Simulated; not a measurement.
# LaN: the effect of functional

Crystal: LaN.

```
CELL_PARAMETERS angstrom
4.45848 0.00000 0.00000
0.00000 4.45848 0.00000
0.00000 0.00000 3.75611
ATOMIC_POSITIONS crystal
La 0.00000 0.50000 0.73851
La 0.50000 0.00000 0.26149
N 0.00000 0.00000 0.00000
N 0.50000 0.50000 0.00000
```

The cell comes from a database or a generator and needn't be the stable form of this composition.

Alike in all runs:

* Program: an electronic-structure code
* Task: band structure
* Potentials or basis: all-electron LAPW, scalar-relativistic
* Cutoff: 232 eV (chosen from the basis error)
* Basis error allowed: 0.002 eV/atom
* k mesh: 6 × 6 × 7
* Occupations: fermi-dirac, width 0.05 eV
* Spin: no spin polarisation

Problem. One run gave: gap on the mesh 1.62 eV; pressure -6.6 GPa; largest force 0.24 eV/Å. Which functional did it use?
A. LDA
B. PBEsol
C. r2SCAN
D. PBE

Solution. A.

| functional | gap on the mesh (eV) | pressure (GPa) | largest force (eV/Å) |
| --- | --- | --- | --- |
| PBE | 1.69 | 0.0 | 0.02 |
| LDA | 1.62 | -6.6 | 0.24 |
| PBEsol | 1.63 | -4.1 | 0.14 |
| r2SCAN | 2.01 | -0.9 | 0.02 |

Caveats: spin-orbit coupling is left out, which moves the levels of the heavy elements.

Wall times with 4 atoms in the input: LDA band structure, 11 s; PBE band structure, 12 s; PBEsol band structure, 12 s; r2SCAN band structure, 13 s. They ran on 4 threads of AMD EPYC 7B13 (Zen 3). This isn't a like-for-like benchmark. The hosts were shared with other jobs. The program was a development build.
